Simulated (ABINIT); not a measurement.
Runs of ABINIT 10.8.3 (patched build) on ZrO2. Symmetry: Fm-3m, No. 225, cubic system. Conventional cell: a = 5.090 Å, b = 5.090 Å, c = 5.090 Å, α = 90.00°, β = 90.00°, γ = 90.00°. Zr (site symmetry m-3m) is surrounded by 8 O at 2.20 Å. O (site symmetry -43m) has 4 Zr at 2.20 Å as nearest neighbours. Measurements of this composition are mostly on another form, of space group No. 14.

```csv
task,level,potentials or basis,k mesh,cutoff (eV),fine-grid cutoff,mesh quality,gap on the mesh (eV),pressure (GPa),V0 of scaled cells (Å³/atom),B0 (GPa)
equation of state,revPBE+D3,JTH PAW PBE v2.0,9 × 9 × 9,626,1224.51 eV,not flagged,-,-,11.05,230
equation of state,PBEsol,JTH PAW PBE v2.0,9 × 9 × 9,490,979.61 eV,not flagged,-,-,10.81,253
band structure,LDA,PseudoDojo NC SR LDA v0.4 stringent,9 × 9 × 9,1252,-,not flagged,3.30,-9.6,-,-
single point,LDA,JTH PAW LDA v2.0,5 × 5 × 5,626,1224.51 eV,coarse,3.44,-10.1,-,-
single point,r2SCAN,JTH PAW PBE v2.0,7 × 7 × 7,762,1360.57 eV,not flagged,(a),-1.2,-,-
equation of state,RPBE,JTH PAW PBE v2.0,9 × 9 × 9,626,1224.51 eV,not flagged,-,-,11.37,222
single point,LDA,JTH PAW LDA v2.0,4 × 4 × 4,626,1224.51 eV,coarse,3.24,-10.1,-,-
band structure,BLYP,JTH PAW PBE v2.0,9 × 9 × 9,626,1224.51 eV,not flagged,3.45,(b),-,-
band structure,PW91,JTH PAW PBE v2.0,9 × 9 × 9,626,1224.51 eV,not flagged,3.41,2.4,-,-
```

Alike in all rows: no spin polarisation; cell as given; smearing fermi-dirac 0.05 eV.

Question: Estimate the missing entries.

Answer: (a) 3.97; (b) 10.2.

Caveats: some runs use coarse meshes; the PAW data sets were made with another functional, which shifts forces and pressure a little (some runs); pressures at fixed basis lie under the slope of the energies (some runs); an odd mesh through Γ misses points on the zone boundary, where band edges often lie (some runs).

A k mesh can miss the band edges, and the runs leave out spin-orbit coupling on Zr.

Runs at the PBE level aren't shown here.

Time and hardware: 9 timed runs behind this (inputs of 3 atoms) took 4.7 s to 3.4 min of wall time each (median 68 s), on one thread of Arm Neoverse V2. Of these: LDA single point (2 runs), 4.7 to 5.7 s each; BLYP band structure, 64 s; r2SCAN single point, 68 s; PBEsol equation of state, 2 min; revPBE+D3 equation of state, 2.1 min; LDA band structure, 3.4 min. Launch command: `abinit run.abi > log 2>&1`. This isn't a like-for-like benchmark. The hosts were shared with other jobs.
